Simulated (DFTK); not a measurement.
**HgS under changes of volume**

One of the cells (21.736 Å³/atom); the others are scaled copies at fixed shape and fractional positions:

```xyz
2
Lattice="0.0000 2.7908 2.7908 2.7908 0.0000 2.7908 2.7908 2.7908 0.0000" Properties=species:S:1:pos:R:3 pbc="T T T"
Hg    0.0000    0.0000    0.0000
S     2.7908    2.7908    2.7908
```

Measurements of this composition are mostly on another form, of space group No. 152.

```yaml
Program: DFTK 0.8.2
Functional: PBE
Potentials_or_basis: dojo.nc.sr.pbe.v0_4_1.standard.upf (PBE)
Cutoff: 1061 eV
k_mesh: 8 × 8 × 8
Occupations: fermi-dirac, width 0.05 eV
Spin: no spin polarisation
```

```csv
volume (Å³/atom),energy over the lowest point (meV/atom),pressure (GPa)
20.431,11.80,3.9
20.866,3.69,2.2
21.301,0.00,0.6
21.736,?,?
22.170,3.86,-1.9
22.605,10.55,-3.0
23.040,19.92,-3.9
```

Question: What does the run at 21.736 Å³/atom give?

Answer: Energy over the lowest point 0.21 meV/atom; pressure -0.7 GPa.

Worked out: A Birch-Murnaghan fit of order 3 (a polynomial in V^(-2/3)) to the other rows has its minimum at 21.49 Å³/atom with B0 = V·E''(V) = 67 GPa and B' = 5.2. It gives 0.21 meV/atom at 21.736 Å³/atom, against the run's 0.21, and -dE/dV = -0.7 GPa, against -0.7.

Energies are extrapolated to zero smearing.

Time and hardware: 7 timed runs behind this (PBE single point; inputs of 2 atoms) needed 67 to 96 s of wall time each (median 91 s), on one thread of Intel Xeon Platinum 8488C (Sapphire Rapids). Launch command: `julia --threads=1 run.jl`. The hosts were shared with other jobs.
